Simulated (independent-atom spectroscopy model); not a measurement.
**Ba₂LaSbO₆: ion backscattering**

Material: Ba₂LaSbO₆, density 6.48 g/cm³ (from a DFT-relaxed cell). Calculated for a thin film: kinematic factor at the mean atomic weight, Rutherford cross section in the laboratory frame with L'Ecuyer screening, area = atoms × cross section. Energy loss, isotope splitting and nuclear resonances are left out, resolution is ideal, and atoms about as light as the ion give no peak.

Conditions: 2 MeV ⁴He ions, scattering angle 170°.

```
energy (keV)  assignment  relative intensity  kinematic factor  cross section (b/sr)
         725           O                 5.5            0.3625                0.0741
        1755          Sb                41.5            0.8776                  3.38
        1781          Ba               100.0            0.8907                  4.08
        1784          La                51.8            0.8919                  4.22
```
